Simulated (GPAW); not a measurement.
BeS:

```
S Be
1.0
     0.00000    2.42500    2.42500
     2.42500    0.00000    2.42500
     2.42500    2.42500    0.00000
S Be
1 1
Direct
  0.75000 0.75000 0.75000
  0.00000 0.00000 0.00000
```

- Program: GPAW 26.7.0
- Task: relaxation of cell and atoms
- Functional: revPBE
- Dispersion: D3(BJ)
- Potentials or basis: the program's PAW data sets (release 1.2.1) made for this functional
- Cutoff: 800 eV
- Basis: pw
- k mesh: 9 × 9 × 9
- Occupations: fermi-dirac, width 0.05 eV
- Spin: no spin polarisation

At the start: pressure -3.3 GPa; volume 14.26 Å³/atom.

Question: Where does the relaxation end?

Answer: Over 3 steps the energy falls by 5.0 meV/atom and the volume is 13.77 Å³/atom (-3.4 %); space group F-43m (No. 216, to 0.05 Å).

Step by step:
```tsv
step	energy change (eV)	largest force (eV/Å)	pressure (GPa)	volume (Å³)
1	0.0000	0.0000	-3.33	28.52
2	-0.0034	0.0000	-2.74	28.34
3	-0.0100	0.0000	0.09	27.54
```

Final structure:
```
CELL_PARAMETERS angstrom
0.00000 2.39686 2.39686
2.39686 0.00000 2.39686
2.39686 2.39686 0.00000
ATOMIC_POSITIONS crystal
S 0.75000 0.75000 0.75000
Be 0.00000 0.00000 0.00000
```

Caveat: the real-space grid changes only in steps as the cell moves.

Timing: the revPBE+D3(BJ) cell relaxation behind this (2 atoms in its input) needed 35 s on one thread of Arm Neoverse V1. The host was shared, so the time is rough.
